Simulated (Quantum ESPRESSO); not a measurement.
# ScS (Fm-3m) in Quantum ESPRESSO: settings compared, part 4 of 4

Quantum ESPRESSO 7.5. Earlier steps stand in the parts before.

## 5. Hubbard U by linear response, PBEsol+U

pw.in reads:

```
&CONTROL
  calculation = 'scf'
  prefix = 'pwscf'
  outdir = './tmp'
  pseudo_dir = './pseudo'
  tprnfor = .true.
  tstress = .true.
  disk_io = 'low'
/
&SYSTEM
  ibrav = 0
  nat = 2
  ntyp = 2
  ecutwfc = 45
  ecutrho = 360
  nbnd = 18
  occupations = 'smearing'
  smearing = 'gaussian'
  degauss = 0.00999582
/
&ELECTRONS
  conv_thr = 4d-10
  electron_maxstep = 120
  mixing_beta = 0.3
/
ATOMIC_SPECIES
Sc    44.9559 sc_pbesol_v1.uspp.F.UPF
S     32.0600 s_pbesol_v1.4.uspp.F.UPF
CELL_PARAMETERS angstrom
   0.0000000000    2.5830000000    2.5830000000
   2.5830000000    0.0000000000    2.5830000000
   2.5830000000    2.5830000000    0.0000000000
ATOMIC_POSITIONS crystal
Sc     0.5000000000    0.5000000000    0.5000000000
S      0.0000000000    0.0000000000    0.0000000000
K_POINTS automatic
8 8 8 0 0 0
HUBBARD {atomic}
U Sc-3d 0.0001
```

scf2.in reads:

```
&CONTROL
  calculation = 'scf'
  prefix = 'pwscf'
  outdir = './tmp'
  pseudo_dir = './pseudo'
  tprnfor = .true.
  tstress = .true.
  disk_io = 'low'
/
&SYSTEM
  ibrav = 0
  nat = 2
  ntyp = 2
  ecutwfc = 45
  ecutrho = 360
  nbnd = 18
  occupations = 'smearing'
  smearing = 'gaussian'
  degauss = 0.00999582
/
&ELECTRONS
  conv_thr = 1d-13
  electron_maxstep = 120
  mixing_beta = 0.3
  startingpot = 'file'
  startingwfc = 'file'
/
ATOMIC_SPECIES
Sc    44.9559 sc_pbesol_v1.uspp.F.UPF
S     32.0600 s_pbesol_v1.4.uspp.F.UPF
CELL_PARAMETERS angstrom
   0.0000000000    2.5830000000    2.5830000000
   2.5830000000    0.0000000000    2.5830000000
   2.5830000000    2.5830000000    0.0000000000
ATOMIC_POSITIONS crystal
Sc     0.5000000000    0.5000000000    0.5000000000
S      0.0000000000    0.0000000000    0.0000000000
K_POINTS automatic
8 8 8 0 0 0
HUBBARD {atomic}
U Sc-3d 0.0001
```

hp.in reads:

```
&INPUTHP
  prefix = 'pwscf'
  outdir = './tmp'
  nq1 = 2
  nq2 = 2
  nq3 = 2
  conv_thr_chi = 1d-06
  niter_max = 80
  iverbosity = 1
  alpha_mix(1) = 0.15
/
```

Potentials or basis: GBRV 1.5 PBEsol.

Command:

```sh
OMP_NUM_THREADS=1 pw.x -in pw.in > pw.out
OMP_NUM_THREADS=1 pw.x -in scf2.in > scf2.out
OMP_NUM_THREADS=1 hp.x -in hp.in > hp.out
```

pw.out:

```text
This program is part of the open-source Quantum ESPRESSO suite
     for quantum simulation of materials; please cite
[... 9 lines left out ...]
     --------------------
     sticks:   dense  smooth     PW     G-vecs:    dense   smooth      PW
     Sum        1177     583    187                26813     9409    1687

     Using Slab Decomposition

     bravais-lattice index     =            0
     lattice parameter (alat)  =       6.9030  a.u.
     unit-cell volume          =     232.5947 (a.u.)^3
     number of atoms/cell      =            2
     number of atomic types    =            2
     number of electrons       =        17.00
     number of Kohn-Sham states=           18
     kinetic-energy cutoff     =      45.0000  Ry
     charge density cutoff     =     360.0000  Ry
     scf convergence threshold =      4.0E-10
     mixing beta               =       0.3000
     number of iterations used =            8  plain     mixing
     Exchange-correlation= SLA  PW   PSX  PSC
                           (   1   4  10   8   0   0   0)
[... 412 lines left out ...]
    23.4895  24.8070

          k =-0.7071 0.3536 0.0000 (  1176 PWs)   bands (ev):

   -37.6847 -16.5235 -16.5235 -16.4836  -1.8450   6.5697   6.5697   6.9288
    13.1501  13.1501  14.2948  14.7051  14.7373  19.4286  19.9607  19.9607
    20.4776  24.7576

     the Fermi energy is    12.3474 ev

!    total energy              =    -118.54869205 Ry
     estimated scf accuracy    <          2.3E-11 Ry
     smearing contrib. (-TS)   =      -0.00112771 Ry
     internal energy E=F+TS    =    -118.54756434 Ry

     The total energy is F=E-TS. E is the sum of the following terms:
     one-electron contribution =     -29.93685079 Ry
     hartree contribution      =      21.65058935 Ry
     xc contribution           =     -21.79180498 Ry
     ewald contribution        =     -88.46950622 Ry
     Hubbard energy            =       0.00000828 Ry

     convergence has been achieved in  10 iterations

     Forces acting on atoms (cartesian axes, Ry/au):

     atom    1 type  1   force =    -0.00000000   -0.00000000    0.00000000
     atom    2 type  2   force =     0.00000000    0.00000000   -0.00000000

     Total force =     0.000000     Total SCF correction =     0.000000

     Computing stress (Cartesian axis) and pressure

          total   stress  (Ry/bohr**3)                   (kbar)     P=      -11.99
  -0.00008150   0.00000000  -0.00000000          -11.99        0.00       -0.00
  -0.00000000  -0.00008150  -0.00000000           -0.00      -11.99       -0.00
  -0.00000000  -0.00000000  -0.00008150           -0.00       -0.00      -11.99

=------------------------------------------------------------------------------=
   JOB DONE.
=------------------------------------------------------------------------------=
```

hp.out:

```text
This program is part of the open-source Quantum ESPRESSO suite
     for quantum simulation of materials; please cite
         "P. Giannozzi et al., J. Phys.:Condens. Matter 21 395502 (2009);
         "P. Giannozzi et al., J. Phys.:Condens. Matter 29 465901 (2017);
         "P. Giannozzi et al., J. Chem. Phys. 152 154105 (2020);
     in publications or presentations arising from this work. More details at
[... 580 lines left out ...]

     Post-processing calculation of Hubbard parameters ...

     PRINTING TIMING FROM PWSCF ROUTINES:

     PRINTING TIMING FROM HP ROUTINES:

     PRINTING TIMING FROM LR MODULE:

     USPP ROUTINES:

=------------------------------------------------------------------------------=
   JOB DONE.
=------------------------------------------------------------------------------=
```

Run time: 3.5 min. Hardware: 1 thread of Arm Neoverse V1, shared host; peak memory 0.13 GiB.

What came out:

- Free energy: -1612.9371 eV
- Pressure: -1.2 GPa
- Band gap on the k mesh: none (metal or under the smearing width)
- Hubbard U from linear response: 2.48 eV

Eigenvalues of the final occupation matrices:
| site | spin | trace | eigenvalues |
| --- | --- | --- | --- |
| Sc 1 3d | each | 1.72 | 0.33 0.33 0.33 0.37 0.37 |

Hubbard U from linear response:
```
site  manifold  U (eV)
   1     Sc-3d    2.48
```
On the first site the bare response is -1.006 and the screened one -0.277 eV⁻¹.

Caveat: U without spin polarisation on a metal has little footing.

## 6. Summary

| task | level | potentials or basis | U | cell | k mesh | cutoff (eV) | smearing | iterations | mixing beta | q mesh | k mesh for the Wannier functions | start of the occupations | mesh quality | gap on the mesh (eV) | pressure (GPa) |
| --- | --- | --- | --- | --- | --- | --- | --- | --- | --- | --- | --- | --- | --- | --- | --- |
| energy-loss spectrum | PBEsol | PseudoDojo 0.4.1 SR PBEsol standard | - | as given | 5 × 5 × 5 | 1061 | methfessel-paxton 0.136 eV | 400 | 0.5 | - | - | - | coarse | none | -1.1 |
| phonon dispersion | PBEsol | GBRV 1.5 PBEsol | - | relaxed | 8 × 8 × 8 | 612 | methfessel-paxton 0.272 eV | - | 0.5 | 2 × 2 × 2 | - | - | not flagged | none | 0.0 |
| Wannier functions | PBEsol | GBRV 1.5 PBEsol | - | as given | 7 × 7 × 7 | 612 | fermi-dirac 0.05 eV | - | 0.5 | - | 5 × 5 × 5 | - | coarse | none | -1.3 |
| Hubbard U by linear response | PBEsol+U | GBRV 1.5 PBEsol | Sc d U = 0.0001 eV | as given | 8 × 8 × 8 | 612 | gaussian 0.136 eV | - | 0.3 | 2 × 2 × 2 | - | default | not flagged | none | -1.2 |

Alike in all rows: no spin polarisation.

Caveats: some runs use coarse meshes; the Lanczos chain is short for so many electrons, so humps in the spectrum may be artefacts (some runs); the mesh is thin for the phonons of a metal (some runs); U without spin polarisation on a metal has little footing (some runs).

Absolute energies hang on the potentials; compare differences alone.
